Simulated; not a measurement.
## NaTiO2: the effect of functional

NaTiO2:

```
CELL_PARAMETERS angstrom
1.48623 0.85808 5.32608
-1.48623 0.85808 5.32608
0.00000 -1.71615 5.32608
ATOMIC_POSITIONS crystal
Ti 0.50000 0.50000 0.50000
Na 0.00000 0.00000 0.00000
O 0.23620 0.23620 0.23620
O 0.76380 0.76380 0.76380
```

The cell comes from a database or a generator and needn't be the stable form of this composition.

The cell isn't the ideal one: volume scaled by 0.96.

Alike in all runs:

```yaml
Program: an electronic-structure code
Task: single point
Potentials_or_basis: all-electron LAPW, scalar-relativistic
Basis_error_allowed: 0.002 eV/atom
k_mesh: 10 × 10 × 10
Occupations: fermi-dirac, width 0.05 eV
Spin: no spin polarisation
```

```tsv
functional	cutoff	pressure (GPa)	largest force (eV/Å)
LDA	347 eV (chosen from the basis error)	-3.1	0.19
PBEsol	349 eV (chosen from the basis error)	3.0	0.36
r2SCAN	348 eV (chosen from the basis error)	?	?
```

Question: What does the run with functional r2SCAN give?

Answer: Pressure 4.9 GPa; largest force 0.47 eV/Å.

Caveats: an odd number of electrons without spin polarisation forces a metal; a magnetic or distorted state may lie lower.

Wall times with 4 atoms in the input: LDA single point, 33 s; PBEsol single point, 33 s; r2SCAN single point, 37 s. They ran on 2 threads of Arm Neoverse V1. The times give a sense of scale, and aren't a controlled comparison. The hosts were shared, so the times are rough. The program was a development build.
